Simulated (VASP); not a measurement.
Crystal: TiFe.

```
Ti Fe
1.0
     2.97600    0.00000    0.00000
     0.00000    2.97600    0.00000
     0.00000    0.00000    2.97600
Ti Fe
1 1
Cartesian
  1.4880 1.4880 1.4880
  0.0000 0.0000 0.0000
```

* Program: VASP 6.6.1
* Task: relaxation of cell and atoms
* Functional: PBE
* Potentials or basis: VASP PAW PBE potentials, release 64 (Ti_sv, Fe)
* Cutoff: 600 eV
* k mesh: 12 × 12 × 12
* Occupations: methfessel-paxton, width 0.1 eV
* Spin: no spin polarisation

At the start: pressure -4.6 GPa; volume 13.18 Å³/atom.

How do energy, volume and symmetry change on relaxing?

Over 3 steps the energy falls by 4.7 meV/atom and the volume is 12.86 Å³/atom (-2.4 %); space group Pm-3m (No. 221, to 0.05 Å).

Step by step:
```csv
step,energy change (eV),largest force (eV/Å),pressure (GPa),volume (Å³)
1,0.0000,0.0000,-4.57,26.36
2,0.0048,0.0000,6.21,24.95
3,-0.0094,0.0000,-0.01,25.71
```

Final structure:
```
CELL_PARAMETERS angstrom
2.95150 0.00000 0.00000
0.00000 2.95150 0.00000
0.00000 0.00000 2.95150
ATOMIC_POSITIONS crystal
Ti 0.50000 0.50000 0.50000
Fe 0.00000 0.00000 0.00000
```

Run time: the PBE cell relaxation behind this (2 atoms in its input) took 44 s of wall time on one MPI rank of Intel Xeon Platinum 8488C (Sapphire Rapids). The command was `mpirun -np 1 vasp_std > vasp.out`. The host was shared, so the time is rough.
